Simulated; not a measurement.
# GaP: stress in a strained cell

Aim: deform GaP (equal xy, yz and zx engineering shear strains of -2 %) and compute stress, forces and field gradients with LAPW, PAW and all-electron datasets made for the crystal.

Method: DFT PBE, scalar-relativistic.

### 1 The system as given

Symmetry: F-43m, No. 216, cubic system. Conventional cell: a = 5.451 Å, b = 5.451 Å, c = 5.451 Å, α = 90.00°, β = 90.00°, γ = 90.00°. Around Ga (site symmetry -43m) lie 4 P at 2.36 Å. Around P (site symmetry -43m) lie 4 Ga at 2.36 Å.

As a file:

```
CELL_PARAMETERS angstrom
0.00000 2.72525 2.72525
2.72525 0.00000 2.72525
2.72525 2.72525 0.00000
ATOMIC_POSITIONS crystal
Ga 0.00000 0.00000 0.00000
P 0.75000 0.75000 0.75000
```

Atoms are numbered in the order of the input: Ga1, P2.

### 2 After the deformation

Space group F-43m before, R3m after.

### 3 All-electron LAPW

input.yaml

```yaml
crystal:
  lattice:
    - [-0.054505, 2.6979975, 2.6979975]
    - [2.6979975, -0.054505, 2.6979975]
    - [2.6979975, 2.6979975, -0.054505]
  atoms:
    - { symbol: Ga, position: [0.0, 0.0, 0.0] }
    - { symbol: P, position: [0.75, 0.75, 0.75] }
kpoints:
  mp_grid: { grid: [10, 10, 10] }
  band_path:
    path:
      - [0.0, 0.0, 0.0]
      - [0.5, 0.5, 0.5]
      - [0.2551801333, 0.5, 0.7448198667]
      - [-0.2551801333, 0.2551801333, 0.5]
      - [0.0, 0.0, 0.5]
      - [0.0, 0.0, 0.0]
      - [-0.3775900666, 0.0, 0.3775900666]
      - [0.0, 0.3775900666, 0.6224099334]
      - [0.0, 0.5, 0.5]
    npoints: 5
scf:
  occupations: { method: fermi_dirac, width: 0.05 }
hamiltonian:
  xc: pbe
  pseudopotentials: { kind: all_electron, lapw: { basis_error: 0.0005 } }
output:
  forces: true
  stress: true
  eigenvalues: true
```

Launch:

```bash
> dft run input.yaml --threads 1 --pin off --max-ram 3072MiB --backend cpu --events-out ev --progress --plain --runs-dir out
```

### 4 PAW on the default files

input.yaml

```yaml
crystal:
  lattice:
    - [-0.054505, 2.6979975, 2.6979975]
    - [2.6979975, -0.054505, 2.6979975]
    - [2.6979975, 2.6979975, -0.054505]
  atoms:
    - { symbol: Ga, position: [0.0, 0.0, 0.0] }
    - { symbol: P, position: [0.75, 0.75, 0.75] }
kpoints:
  mp_grid: { grid: [10, 10, 10] }
scf:
  occupations: { method: fermi_dirac, width: 0.05 }
hamiltonian:
  xc: pbe
  pseudopotentials: { kind: paw }
output:
  forces: true
  stress: true
  eigenvalues: true
  efg: { contact_densities: true }
```

### 5 All-electron PAW on datasets made for the crystal

Changes to input.yaml since step 4:

```diff
@@ -14,3 +14,3 @@
   xc: pbe
-  pseudopotentials: { kind: paw }
+  pseudopotentials: { kind: all_electron, datasets: crystal }
 output:
```

(Steps that only read results are left out.)

What does the calculation give? Wanted: pressure; largest shear or deviatoric stress.

As calculated:

| quantity | value |
| --- | --- |
| pressure | LAPW 2.64, PAW 2.66, crystal datasets 2.64 GPa |
| largest shear or deviatoric stress (LAPW) | 1.91 GPa |

**Reading.** The largest part of the stress beyond the pressure is 1.91 GPa in size; the atoms are carried along and not relaxed. No run of the undeformed cell stands beside it, so the pressure holds what the given cell had before the change. PAW: stress within 0.02 GPa of LAPW, forces within 1 meV/Å. Crystal datasets: stress within 0.01 GPa of LAPW, forces within 1 meV/Å.

Time and hardware: 3 timed runs behind this (inputs of 2 atoms) took 4.9 to 34 s of wall time each, on one thread of Intel Xeon Platinum 8488C (Sapphire Rapids). The hosts were shared, and the program was a development build.
